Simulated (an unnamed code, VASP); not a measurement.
# Ba5Sr3Ti8O24 (Ba0.68Sr0.32TiO3, tetragonal perovskite) in two plane-wave programs, part 2 of 3

Aim: how closely do two programs agree when they are given the same cell, functional and k mesh? The cell is invented: As first built, before any earlier steps moved the atoms or strained the cell (in the runner's words): 2x2x2 conventional cells of the BaTiO3 type (40 atoms: 24 O, 8 Ti, 3 Sr, 5 Ba); Ba/Sr share their sites, one random draw; start lattice of BaTiO3; atoms moved at random by 0.02 A. It may not be a known or stable phase. Of the first pair: The structure shown is the start of the unnamed-code relaxation below; VASP solves that cell, so the two are compared at the walk's first step.

VASP 6.6.1 and the unnamed code.

So far: The structure; the unnamed code: relaxation, PBE.

## Step 3: VASP: single point, PBE, start cell, pair 1

Level of this step: PBE, no spin polarisation; plane waves and PAW (O, Ti_sv, Sr_sv, Ba_sv); invented cell (VASP).

The same cell, functional and mesh now go to VASP, with its own data sets.

Lines of VASP's logs that name or quote its potential files are left out.

Contents of INCAR:

```
SYSTEM = Ba5Sr3Ti8O24
PREC = Accurate
ENCUT = 520
EDIFF = 1E-06
NELM = 120
ISMEAR = 0
SIGMA = 0.01
LREAL = Auto
ALGO = Normal
GGA = PE
NBANDS = 188
LASPH = .TRUE.
LORBIT = 11
LWAVE = .FALSE.
LCHARG = .FALSE.
ISIF = 2
ISYM = 0
GGA_COMPAT = .FALSE.
EFERMI = MIDGAP
KPAR = 4
```

Contents of POSCAR:

```
Ba5Sr3Ti8O24
1.0
    7.9996000000      0.0000000000      0.0000000000
    0.0000000000      7.9996000000      0.0000000000
    0.0000000000      0.0000000000      8.0360000000
O Ti Sr Ba
24 8 3 5
Direct
    0.2488624431      0.2475248762      0.0096441015
    0.2533501675      0.9987749387      0.2569561971
    0.0012250613      0.2508875444      0.2587605774
    0.2476748837      0.2499249962      0.5112244898
    0.2466373319      0.9988624431      0.7537705326
    0.9967748387      0.2453997700      0.7579143853
    0.2468248412      0.7506750338      0.0098929816
    0.2495249762      0.4937121856      0.2571553011
    0.9998749937      0.7502750138      0.2546913888
    0.2488124406      0.7475498775      0.5074912892
    0.2526501325      0.4979748987      0.7584245893
    0.0022126106      0.7485374269      0.7582254853
    0.7502750138      0.2501625081      0.0064459930
    0.7501875094      0.0034001700      0.2546540567
    0.5021501075      0.2503000150      0.2568939771
    0.7550002500      0.2519125956      0.5065206570
    0.7501875094      0.0014375719      0.7580263813
    0.5017125856      0.2498249912      0.7601543056
    0.7536001800      0.7483124156      0.0100049776
    0.7488374419      0.5003250163      0.2555500249
    0.4985499275      0.7495124756      0.2607391737
    0.7528626431      0.7466873344      0.5075161772
    0.7516250813      0.4950247512      0.7573544052
    0.4997624881      0.7531376569      0.7602165256
    0.2491749587      0.2490749537      0.2443753111
    0.2538126906      0.2489249462      0.7442384271
    0.2508750438      0.7496999850      0.2445121951
    0.2472123606      0.7499749987      0.7439024390
    0.7529251463      0.2516250813      0.2449352912
    0.7516750838      0.2491499575      0.7476231956
    0.7499874994      0.7514625731      0.2417869587
    0.7508750438      0.7457747887      0.7399328024
    0.9992374619      0.9977498875      0.5004106521
    0.0056127806      0.4979248962      0.9984444998
    0.5005125256      0.0012250613      0.4995644599
    0.9994874744      0.0017625881      0.0012941762
    0.9974248712      0.4997999900      0.5000871080
    0.4973623681      0.0006500325      0.9978596317
    0.5024251213      0.5004750238      0.0002239920
    0.4985249262      0.4996999850      0.4950348432
```

Contents of KPOINTS:

```
Points of the shifted mesh
8
Reciprocal
 0.2500000000  0.2500000000  0.2500000000 1
 0.2500000000  0.2500000000  0.7500000000 1
 0.2500000000  0.7500000000  0.2500000000 1
 0.2500000000  0.7500000000  0.7500000000 1
 0.7500000000  0.2500000000  0.2500000000 1
 0.7500000000  0.2500000000  0.7500000000 1
 0.7500000000  0.7500000000  0.2500000000 1
 0.7500000000  0.7500000000  0.7500000000 1
```

The projector-augmented-wave data sets are O, Ti_sv, Sr_sv and Ba_sv (PBE family, release 64).

On the command line:

```sh
$ mpirun -np 4 vasp_std
```

Numbers of over 12 decimals in the logs are rounded to 6 here.

Output:

```text
[banner, memory and clock lines left out]
running    4 mpi-ranks, on    1 nodes
[...]
LDA part: xc-table for (Slater+PW92), standard interpolation
 POSCAR, INCAR and KPOINTS ok, starting setup
[...]
entering main loop
       N       E                     dE             d eps       ncg     rms          rms(c)
DAV:   1     0.441735692997E+04    0.44174E+04   -0.15779E+05  3008   0.185E+03
DAV:   2     0.534287746262E+03   -0.38831E+04   -0.36902E+04  3056   0.549E+02
DAV:   3    -0.334725713364E+03   -0.86901E+03   -0.84384E+03  3748   0.231E+02
DAV:   4    -0.401368737034E+03   -0.66643E+02   -0.66419E+02  4008   0.697E+01
[...]
DAV:  17    -0.320016728273E+03    0.23507E-04   -0.19935E-04  4096   0.515E-02    0.142E-02
DAV:  18    -0.320016729569E+03   -0.12956E-05   -0.14438E-05  3648   0.138E-02    0.821E-03
DAV:  19    -0.320016729943E+03   -0.37452E-06   -0.39453E-06  2448   0.922E-03
   1 F= -.32001673E+03 E0= -.32001673E+03  d E =0.000000E+00
```

Hardware: 4 MPI ranks of AMD EPYC 7R43 (Zen 3), shared host.

From OUTCAR (step 3):

```text
  Total       -0.3351651      0.0535076      2.7940965      0.0306460     -0.0535933     -0.1745515
  in kB       -1.0442223      0.1667055      8.7051350      0.0954789     -0.1669723     -0.5438230
  external PRESSURE =       2.6092061 kB  Pullay stress =       0.0000000 kB

 POSITION                                       TOTAL-FORCE (eV/Angst)
 -----------------------------------------------------------------------------------
      1.99080      1.98010      0.07750        -0.138051      0.196088      0.044557
      2.02670      7.98980      2.06490        -0.128987     -0.107322      0.408129
      0.00980      2.00700      2.07940         0.008844     -0.161269     -0.201850
      1.98130      1.99930      4.10820         0.191034     -0.427594      0.059593
      1.97300      7.99050      6.05730         0.174410     -0.064276     -0.315462
      7.97380      1.96310      6.09060         0.410786      0.298399     -0.025668
      1.97450      6.00510      0.07950         0.011454     -0.310979      0.120430
      1.99610      3.94950      2.06650        -0.123657      0.479706     -0.314789
      7.99860      6.00190      2.04670         0.003735      0.035138      0.151133
      1.99040      5.98010      4.07820        -0.006169      0.352107      0.325200
      2.02110      3.98360      6.09470        -0.333848      0.105762      0.099026
      0.01770      5.98800      6.09310        -0.278449     -0.121375     -0.151131
      6.00190      2.00120      0.05180         0.235833      0.231466      0.390935
      6.00120      0.02720      2.04640        -0.003922     -0.493588      0.400185
[...]
-----------------------------------------------------------------------------------
    total drift:                                0.014867     -0.011775     -0.010326

  FREE ENERGIE OF THE ION-ELECTRON SYSTEM (eV)
  ---------------------------------------------------
  free  energy   TOTEN  =      -320.0167299435 eV

  energy  without entropy=     -320.0167299435  energy(sigma->0) =     -320.01672994

[... 2 further parts left out ...]
[key lines of the parts left out:]
E-fermi :   4.7811
```

This run has no spin polarisation, so a moment on Ti, if there is one, isn't seen. Harder data sets than Ba_sv exist (the GW ones), and pressures, volumes and forces can shift noticeably with them.

## Step 4: Side by side

Known differences besides the potentials themselves: fixed occupations in the unnamed code, narrow Gaussian smearing in VASP; the cutoff is 420 eV in the unnamed code and 520 eV in VASP (PREC = Accurate, projectors in real space). Total energies have different zeros and are not compared.

Forces on 9 of the 40 atoms, those with the largest forces and the largest differences (eV/Å; atoms numbered as in POSCAR):

```
atom         unnamed x, y, z            VASP x, y, z
 O14    0.000, -0.486, 0.365   -0.004, -0.494, 0.400
 O17  -0.016, -0.576, -0.533  -0.015, -0.585, -0.581
 O18  -0.464, -0.215, -0.413  -0.458, -0.224, -0.452
 O19   -0.057, -0.122, 0.082   -0.037, -0.139, 0.023
 O22    -0.083, 0.450, 0.436    -0.089, 0.497, 0.383
 O23     0.105, 0.862, 0.033     0.124, 0.866, 0.045
Ti30   0.395, -0.329, -0.371   0.399, -0.347, -0.373
Ti32    -0.248, 0.411, 0.372    -0.244, 0.429, 0.413
Ba40    0.067, -0.149, 0.224    0.075, -0.152, 0.287
```

The forces differ by 24 meV/Å r.m.s., which is 9.5 % of the r.m.s. force of 0.253 eV/Å (both taken over all components).

## Step 5: unnamed code: relaxation, PBE

This run makes the geometry at which the two programs are then compared. The cell compared in this pair holds 517.28 Å³, against 514.25 Å³ for the pair before.

The structure compared here is the end of the unnamed-code relaxation.

This is the run of step 2 again, met here at its other cell.

## Step 6: VASP: single point, PBE, relaxed cell, pair 2

The same cell, functional and mesh now go to VASP, with its own data sets.

INCAR: that of step 3 with these lines changed.

```diff
@@ -2,3 +2,3 @@
 PREC = Accurate
-ENCUT = 520
+ENCUT = 600
 EDIFF = 1E-06
```

Contents of POSCAR:

```
Ba5Sr3Ti8O24
1.0
    7.9914640000      0.0131220000     -0.0141340000
    0.0131220000      8.0383520000     -0.0188300000
   -0.0141980000     -0.0189160000      8.0525470000
O Ti Sr Ba
24 8 3 5
Direct
    0.2448200000      0.2476800000      0.0112500000
    0.2467200000      0.9928600000      0.2616500000
    0.9954700000      0.2413600000      0.2615300000
    0.2468300000      0.2409200000      0.5102000000
    0.2455700000      0.9930400000      0.7533800000
    0.9953100000      0.2441700000      0.7548000000
    0.2443300000      0.7448400000      0.0119600000
    0.2448500000      0.4919200000      0.2556600000
    0.9953300000      0.7481800000      0.2589600000
    0.2457700000      0.7500900000      0.5100500000
    0.2443200000      0.4912000000      0.7577600000
    0.9951200000      0.7444100000      0.7583300000
    0.7507800000      0.2467000000      0.0113500000
    0.7473200000      0.9926800000      0.2620100000
    0.4943400000      0.2428000000      0.2599800000
    0.7474600000      0.2405900000      0.5103900000
    0.7481000000      0.9928300000      0.7534100000
    0.4943500000      0.2431300000      0.7540500000
    0.7511300000      0.7454600000      0.0119300000
    0.7505200000      0.4918400000      0.2566400000
    0.4943500000      0.7488100000      0.2596500000
    0.7481600000      0.7500400000      0.5102700000
    0.7508400000      0.4912300000      0.7571300000
    0.4944600000      0.7476700000      0.7551900000
    0.2563000000      0.2587100000      0.2435900000
    0.2572800000      0.2568000000      0.7416800000
    0.2572300000      0.7604200000      0.2453100000
    0.2568100000      0.7612700000      0.7409700000
    0.7598500000      0.2584900000      0.2437800000
    0.7598200000      0.2571000000      0.7422300000
    0.7598800000      0.7598500000      0.2450300000
    0.7585000000      0.7608900000      0.7413400000
    0.0058600000      0.0071100000      0.4949000000
    0.0062800000      0.5083100000      0.9935200000
    0.5065800000      0.0074400000      0.4945600000
    0.0030300000      0.0026500000      0.9995600000
    0.0030300000      0.5028900000      0.4998400000
    0.5031700000      0.0027200000      0.9997400000
    0.5032400000      0.5032700000      0.9991400000
    0.5031800000      0.5027600000      0.4997700000
```

KPOINTS is that of step 3.

On the command line:

```sh
$ mpirun -np 4 vasp_std
```

Output:

```text
[... set-up lines as in an earlier step ...]
 entering main loop
       N       E                     dE             d eps       ncg     rms          rms(c)
DAV:   1     0.470988178407E+04    0.47099E+04   -0.17147E+05  3008   0.205E+03
DAV:   2     0.618820285119E+03   -0.40911E+04   -0.38909E+04  3032   0.583E+02
DAV:   3    -0.322392031882E+03   -0.94121E+03   -0.90733E+03  3768   0.243E+02
DAV:   4    -0.398807731409E+03   -0.76416E+02   -0.76135E+02  4000   0.758E+01
[...]
DAV:  17    -0.320456285516E+03    0.24496E-05   -0.12839E-04  4192   0.384E-02    0.195E-02
DAV:  18    -0.320456283167E+03    0.23490E-05   -0.23925E-05  3720   0.207E-02    0.651E-03
DAV:  19    -0.320456283493E+03   -0.32577E-06   -0.30338E-06  2592   0.782E-03
   1 F= -.32045628E+03 E0= -.32045628E+03  d E =0.000000E+00
```

Parts of OUTCAR (step 6):

```text
  Total        3.5982251      3.7956140      3.7385409     -0.0023559      0.0305183      0.0068340
  in kB       11.1449256     11.7563063     11.5795314     -0.0072972      0.0945254      0.0211673
  external PRESSURE =      11.4935878 kB  Pullay stress =       0.0000000 kB

 POSITION                                       TOTAL-FORCE (eV/Angst)
 -----------------------------------------------------------------------------------
      1.95956      1.99394      0.08247        -0.007744      0.030690     -0.048334
      1.98097      7.97925      2.08477         0.003016      0.046938      0.031334
      7.95472      1.94825      2.08737         0.034510     -0.000657      0.000261
      1.96845      1.93019      4.10038         0.001925     -0.031475     -0.050459
      1.96480      7.97138      6.04446         0.002630      0.048632     -0.045727
      7.94647      1.96151      6.05940         0.038546      0.011285     -0.011259
      1.96216      5.99027      0.07883        -0.012388     -0.014327     -0.044965
      1.95954      3.95260      2.04599        -0.007731      0.045801     -0.033612
      7.96028      6.02230      2.05713         0.038086      0.010474     -0.010428
      1.96666      6.02306      4.08960         0.002945      0.043095     -0.049837
      1.94816      3.93731      6.08920        -0.010916      0.040720      0.012905
      7.95147      5.98254      6.07841         0.034187     -0.001487      0.000166
      6.00291      1.99270      0.07614         0.020906      0.027290     -0.046674
      5.98149      7.98436      2.08059         0.004733      0.045681      0.029299
[...]
-----------------------------------------------------------------------------------
    total drift:                               -0.036663     -0.018214      0.008314

  FREE ENERGIE OF THE ION-ELECTRON SYSTEM (eV)
  ---------------------------------------------------
  free  energy   TOTEN  =      -320.4562834932 eV

  energy  without entropy=     -320.4562834932  energy(sigma->0) =     -320.45628349

[... 2 further parts left out ...]
[key lines of the parts left out:]
E-fermi :   4.8102
```

The run ends at a pressure of 1.15 GPa, with forces up to 0.074 eV/Å.

## Step 7: Side by side

What differs besides the data sets and the points named for the pairs above, as far as they apply: the cutoff is 420 eV in the unnamed code and 600 eV in VASP (PREC = Accurate, projectors in real space); the unnamed code's pressure holds a Pulay correction, VASP's none. Total energies have different zeros and are not compared.

Compared:

```
              quantity  unnamed  VASP  difference
        pressure (GPa)    0.04   1.15       -1.11
gap on the k mesh (eV)   2.761  2.715      +0.046
```

Forces on 8 of the 40 atoms, those with the largest forces and the largest differences (eV/Å; atoms numbered as in POSCAR):

```
atom        unnamed x, y, z           VASP x, y, z
  O5  -0.002, 0.001, -0.002   0.003, 0.049, -0.046
 O10  -0.002, 0.000, -0.001   0.003, 0.043, -0.050
Ti25   0.001, 0.001, -0.002  -0.032, -0.042, 0.045
Ti26   0.000, -0.004, 0.003  -0.035, -0.046, 0.046
Ti27   0.000, -0.004, 0.005  -0.035, -0.043, 0.049
Ti29   0.000, 0.003, -0.003  -0.028, -0.039, 0.044
Ti30  -0.002, -0.001, 0.004  -0.032, -0.045, 0.046
Ti31  -0.002, -0.004, 0.002  -0.032, -0.043, 0.046
```

The forces differ by 30 meV/Å r.m.s., where the r.m.s. force is 0.002 eV/Å in the unnamed code and 0.031 eV/Å in VASP: the atoms lie near their places of rest in the unnamed code, so a percentage would say little (all taken over all components). A gap on the mesh is an upper bound, since the band edges may lie between its points.

## Step 8: unnamed code: relaxation, PBE with D3(BJ)

This run makes the geometry at which the two programs are then compared. The cell compared in this pair holds 501.75 Å³, against 517.28 Å³ for the pair before.

The structure compared here is the end of the unnamed-code relaxation.

Contents of input.yaml:

```yaml
crystal:
  lattice:
    - [8.02625, -0.01502, -0.01597]
    - [-0.01502, 8.02183, 0.01564]
    - [-0.01604, 0.01571, 8.03527]
  atoms:
    - { symbol: O, position: [0.25189, 0.25829, 0.01241] }
    - { symbol: O, position: [0.24969, 0.00849, 0.25845] }
    - { symbol: O, position: [0.99379, 0.25838, 0.26161] }
    - { symbol: O, position: [0.24863, 0.26038, 0.51142] }
    - { symbol: O, position: [0.24905, 0.0087, 0.75696] }
    - { symbol: O, position: [0.99392, 0.25837, 0.75435] }
    - { symbol: O, position: [0.25036, 0.74841, 0.01293] }
    - { symbol: O, position: [0.24753, 0.505, 0.26392] }
    - { symbol: O, position: [0.99346, 0.7479, 0.26124] }
    - { symbol: O, position: [0.24782, 0.74757, 0.51166] }
    - { symbol: O, position: [0.24929, 0.50501, 0.75703] }
    - { symbol: O, position: [0.99343, 0.74852, 0.75595] }
    - { symbol: O, position: [0.74452, 0.2583, 0.01254] }
    - { symbol: O, position: [0.74736, 0.00826, 0.25874] }
    - { symbol: O, position: [0.4951, 0.26102, 0.26042] }
    - { symbol: O, position: [0.74588, 0.26103, 0.51119] }
    - { symbol: O, position: [0.74769, 0.00849, 0.75635] }
    - { symbol: O, position: [0.49486, 0.26033, 0.75755] }
    - { symbol: O, position: [0.74487, 0.7478, 0.01289] }
    - { symbol: O, position: [0.74433, 0.50491, 0.26189] }
    - { symbol: O, position: [0.49483, 0.74668, 0.2609] }
    - { symbol: O, position: [0.74547, 0.74649, 0.51147] }
    - { symbol: O, position: [0.74221, 0.50501, 0.75869] }
    - { symbol: O, position: [0.49463, 0.74782, 0.75835] }
    - { symbol: Ti, position: [0.26229, 0.24502, 0.24603] }
    - { symbol: Ti, position: [0.26168, 0.24537, 0.74399] }
    - { symbol: Ti, position: [0.26187, 0.73682, 0.24721] }
    - { symbol: Ti, position: [0.26123, 0.73664, 0.74445] }
    - { symbol: Ti, position: [0.75926, 0.24427, 0.24643] }
    - { symbol: Ti, position: [0.75971, 0.24504, 0.7434] }
    - { symbol: Ti, position: [0.7585, 0.73667, 0.2472] }
    - { symbol: Ti, position: [0.75852, 0.73681, 0.74384] }
    - { symbol: Sr, position: [0.00884, 0.49377, 0.49732] }
    - { symbol: Sr, position: [0.50833, 0.49377, 0.99679] }
    - { symbol: Sr, position: [0.50794, 0.49382, 0.49775] }
    - { symbol: Ba, position: [0.00461, 0.9962, 0.00128] }
    - { symbol: Ba, position: [0.00477, 0.99636, 0.50135] }
    - { symbol: Ba, position: [0.0044, 0.49702, 0.00148] }
    - { symbol: Ba, position: [0.50452, 0.99635, 0.00109] }
    - { symbol: Ba, position: [0.5042, 0.99658, 0.5017] }
kpoints:
  mp_grid: { grid: [2, 2, 2], shift: [0.5, 0.5, 0.5] }
hamiltonian:
  xc: pbe
  dispersion: d3bj
scf:
  occupations: { method: fixed }
output:
  forces: true
  stress: true
relax:
  f_tol: 0.02
  max_steps: 25
  cell: { stress_tol: 0.1 }
```

On the command line:

```sh
$ dft run input.yaml --threads 4 --pin off --max-ram 15360MiB --backend cpu --events-out ev --progress --plain --runs-dir out
```

Output:

```text
[...]
Crystal: 40 atoms, lattice volume = 517.347 Å³
Basis set: ecut = 420 eV, 10101 PW (Γ), exchange–correlation on 108×108×108 points (8 copies of the dense FFT grid, shifted against one another)
Bands: 200, of which v1, the nominal top of the filled ones, is band 160 counted from 1 (159 counted from 0)
Symmetry: 1 space group operations
[...]
- { symbol: Sr, position: [0.0060598, 0.496041, 0.500120] }
    - { symbol: Sr, position: [0.505780, 0.496039, 0.999831] }
    - { symbol: Sr, position: [0.505423, 0.496024, 0.500490] }
    - { symbol: Ba, position: [0.0034028, 0.997481, 0.00257101] }
    - { symbol: Ba, position: [0.00349977, 0.997623, 0.502665] }
    - { symbol: Ba, position: [0.00320772, 0.498087, 0.002771] }
    - { symbol: Ba, position: [0.503312, 0.997623, 0.00247016] }
    - { symbol: Ba, position: [0.503111, 0.997775, 0.502873] }
[key lines of the parts left out:]
SCF converged after 6 iterations
Free energy (F): -74071.943751 eV
Fermi energy:    9.919437 eV
P = ⅓ Tr σ = 0.0039 GPa (0.039 kbar)
```

Elapsed: 77 s, on 4 threads of Intel Xeon Platinum 8559C (Emerald Rapids), shared host; peak memory 2 GiB.

(Part 2 of 3 ends here.)

[Lines on the potential files, build, host, timing and source positions are cut from VASP's logs without a mark.]

[Logs are printed without paths, hosts, clocks, repeated set-up lines and the standing remarks that a program may print on its own settings, such as how far it seeks lower states.]

[Hosts, paths, dates, database ids (printed as entryN), source tags and the programs' standing remarks are cut or masked in the printed files.]

[VASP runs that did not converge can be left out without a line of their own.]
